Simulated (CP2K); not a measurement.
Runs of CP2K 2026.2 on BiTeBr. Symmetry: P3m1, No. 156, trigonal system. The conventional cell has a = 4.310 Å, b = 4.310 Å, c = 6.808 Å, α = 90.00°, β = 90.00°, γ = 120.00°. Bi (site symmetry 3m) is surrounded by 3 Te at 3.03 Å and 3 Br at 3.11 Å. Te (site symmetry 3m) has 3 Bi at 3.03 Å as nearest neighbours. Br (site symmetry 3m) is surrounded by 3 Bi at 3.11 Å. The cell is a database's computed one.

```tsv
level	potentials or basis	smearing	NGRIDS	points a segment of the path (NPOINTS)	bands added on the path	CUTOFF of the grids	gap on the mesh (eV)	pressure (GPa)	largest force (eV/Å)
r2SCAN	POTENTIAL_UZH Bi GTH-SCAN-q5, Te GTH-SCAN-q6, Br GTH-SCAN-q7; TZVP-MOLOPT-SCAN-GTH basis	fermi-dirac 0.0259 eV	5	6	6	675 Ry	(c)	(b)	0.08
TB-mBJ	POTENTIAL_UZH Bi GTH-PBE-q5, Te GTH-PBE-q6, Br GTH-PBE-q7; TZVP-MOLOPT-PBE-GTH basis	fermi-dirac 0.05 eV	4	6	6	675 Ry	1.55	-	-
PBEsol	POTENTIAL_UZH Bi GTH-PBE-q5, Te GTH-PBE-q6, Br GTH-PBE-q7; TZVP-MOLOPT-PBE-GTH basis	fermi-dirac 0.05 eV	5	8	4	450 Ry	1.21	(a)	0.35
LDA	GTH_POTENTIALS Bi GTH-PADE-q5, Te GTH-PADE-q6, Br GTH-PADE-q7; TZVP-MOLOPT-PBE-GTH basis	fermi-dirac 0.0259 eV	4	10	6	450 Ry	1.16	-2.0	0.10
```

Alike in all rows: task band structure; no spin polarisation; cell as given; k mesh 7 × 7 × 4.

Task: Fill in the values left out.

Result: (a) 0.3; (b) -0.5; (c) 1.50.

Caveats: spin-orbit coupling is left out, which as a rule narrows the gap of such compounds by several tenths of an eV; the basis of atomic orbitals isn't converged, which shifts pressures, moduli and gaps; the potentials were made for another functional, which shifts forces and pressure (some runs); this is a model potential without an energy functional, so only levels have meaning (some runs); this functional lacks dispersion, which binds the layers, so the pressure and a relaxed spacing across them are unreliable (some runs).

A k mesh can miss the band edges, and the runs leave out spin-orbit coupling on Bi, Br, Te.

Wall times with 3 atoms in the input: LDA band structure, 18 s; PBEsol band structure, 19 s; r2SCAN band structure, 59 s; TB-mBJ band structure, 2.2 min. They ran on one thread of Arm Neoverse V1. Launch command: `OMP_NUM_THREADS=1 cp2k.psmp -i bitebr_bands.inp -o bitebr_bands.out`. This isn't a like-for-like benchmark. The hosts were shared with other jobs, which can slow a run.
